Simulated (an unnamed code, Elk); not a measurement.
**BeSe: a sweep of one setting**

```
CELL_PARAMETERS angstrom
0.00000 2.53500 2.53500
2.53500 0.00000 2.53500
2.53500 2.53500 0.00000
ATOMIC_POSITIONS crystal
Be 0.00000 0.00000 0.00000
Se 0.75000 0.75000 0.75000
```

Atom numbers follow the list: Be1, Se2.

The geometry is COD entry 9008837, unchecked; take it as a test cell. It differs from other determinations.

Sphere radii of the base run: Be 1.63, Se 2.17 bohr.

Level of theory: Elk 11.2.3 with local patches, DFT, PBE, all-electron APW+lo, Dirac cores, scalar-relativistic bands.

Sampling and basis: a Γ-centred 8×8×8 k mesh, Fermi–Dirac smearing of 0.0136 eV, R·Kmax = 8 on the mean sphere radius, lmax = 10, no spin polarisation; the unnamed code's LAPW agrees with Elk's plain run of this crystal within 0.15 eV in the gap (where the two part, Elk's levels and gaps are left out). One setting is then changed at a time.

| lmaxo | free energy less the base's (meV/atom) | gap on the mesh (eV) | Be1 1s below the valence-band top (eV) | charge in the sphere of Be1 (e) | loops | basis size at Γ |
| --- | --- | --- | --- | --- | --- | --- |
| 7 (base) | 0.0 | 2.535 | 99.66 | 2.594 | 17 | 310 |
| 3 | ? | 2.525 | 99.68 | 2.593 | 17 | 310 |
| 4 | ? | 2.534 | 99.66 | 2.594 | 17 | 310 |
| 5 | 0.3 | 2.534 | 99.66 | 2.594 | 17 | 310 |
| 9 | 0.0 | 2.535 | 99.66 | 2.594 | 17 | 310 |

(1) Fill in "free energy less the base's (meV/atom)" for the row "3".

(2) Give the missing entry: row "4", column "free energy less the base's (meV/atom)".

Results:

(1) 5.8.

(2) 1.0.

Wall-clock times with 2 atoms in the input: unnamed code, 12 s, on one thread of Arm Neoverse V1 or Intel Xeon Platinum 8488C (Sapphire Rapids), where recorded. Some hosts were shared with other jobs. The unnamed code was a development build.
